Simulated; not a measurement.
**TlI: a sublattice moved along a line**

Level of theory: DFT LDA, scalar-relativistic, plane waves, PAW. Settings: plane waves to 420 eV, k-mesh 6×6×6 (Γ-centred), Gaussian smearing 0.05 eV. Spin–orbit coupling is left out, which matters for the heavy elements here. No spin polarisation. Energies are free energies at this smearing, counted from the undisturbed cell; pressure is positive in compression.

The starting cell (as given, not relaxed at this level; it stands at -2.0 GPa, and it needn't be the usual structure):

```
Tl I
1.0
     2.29100   -6.46000    0.00000
     2.29100    6.46000    0.00000
     0.00000    0.00000    5.25100
Tl I
2 2
Direct
  0.60800 0.39200 0.25000
  0.39200 0.60800 0.75000
  0.86670 0.13330 0.25000
  0.13330 0.86670 0.75000
```

Every Tl atom is moved by x along the Cartesian unit vector (0.577, 0.577, 0.577); the cell and all other atoms stay fixed.

```csv
x (Å),ΔE (meV/cell)
-0.3000,41.8
-0.1500,9.2
0.0000,0.0
0.0375,0.5
0.0750,2.2
0.1125,5.0
0.1875,14.7
0.2250,21.8
0.2625,30.8
```

Q: Predict the gap on the mesh (eV) at each point.

A:
```tsv
x (Å)	gap on the mesh (eV)
-0.3000	1.90
-0.1500	2.01
0.0000	2.06
0.0375	2.04
0.0750	2.03
0.1125	2.02
0.1875	1.98
0.2250	1.95
0.2625	1.92
```

Run times: 9 of the runs behind this (LDA single point; inputs of 4 atoms) needed 15 to 73 s of wall time each (median 48 s), on one thread of Arm Neoverse V1. Launch command: `dft run input.yaml --threads 1 --pin off --max-ram 2560MiB --backend cpu --events-out ev --progress --plain --runs-dir out`. The hosts were shared with other jobs. The program was a development build.
